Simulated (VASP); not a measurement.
EuGe2:

```
CELL_PARAMETERS angstrom
4.35825 0.00000 0.00000
-2.17913 3.77436 0.00000
0.00000 0.00000 4.29063
ATOMIC_POSITIONS crystal
Eu 0.00000 0.00000 0.00000
Ge 0.33333 0.66667 0.48427
Ge 0.66667 0.33333 0.51573
```

The cell comes from a database or a generator and needn't be the stable form of this composition.

* Program: VASP 6.6.1
* Task: single point
* Functional: PBE
* Potentials or basis: VASP PAW PBE potentials, release 64 (Eu, Ge_d)
* Cutoff: 520 eV
* k mesh: 7 × 7 × 6
* Occupations: fermi-dirac, width 0.05 eV
* Spin: collinear spin, ferromagnetic start
* Starting moments: [7.0, 0.0, 0.0] μB

On this cell: pressure 0.5 GPa; largest force 0.004 eV/Å; net moment 6.91 μB per cell; site moments Eu +6.51; Ge -0.01 μB; band gap on the k mesh none (metal or under the smearing width).

The same run follows on a disturbed copy (atoms moved at random, drawn with an rms of 0.05 Å):

```
Eu Ge
1.0
     4.35825    0.00000    0.00000
    -2.17913    3.77436    0.00000
     0.00000    0.00000    4.29063
Eu Ge
1 2
Direct
  0.99771 0.99817 0.00520
  0.32286 0.66291 0.47852
  0.65409 0.32713 0.51044
```

**Question.** What changes?

**Answer.** The energy (extrapolated to zero smearing) moves by +2.3 meV/atom; pressure 0.6 GPa; largest force 0.235 eV/Å; net moment 6.91 μB per cell; site moments Eu +6.51; Ge -0.01 μB; band gap on the k mesh none (metal or under the smearing width).

Forces on the atoms (eV/Å):
```
Eu  -0.092 -0.032 -0.214
Ge   0.023 -0.043  0.103
Ge   0.070  0.075  0.111
```

Stress tensor (GPa, compression positive):
```
 1.23 -0.05  0.04
-0.05  1.48  0.02
 0.04  0.02 -0.93
```

Caveats: spin-orbit coupling is left out, which moves the levels of the heavy elements; without U or exact exchange the f levels are misplaced, which can close gaps and shift moments and volumes.

Timing: of two timed runs behind this (PBE single point; inputs of 3 atoms), the shorter took 3.9 min of wall time and the longer 13 min, on one MPI rank of Intel Xeon Platinum 8488C (Sapphire Rapids). Launch command: `mpirun -np 1 vasp_std > vasp.out`. The hosts were shared, so the times are rough.
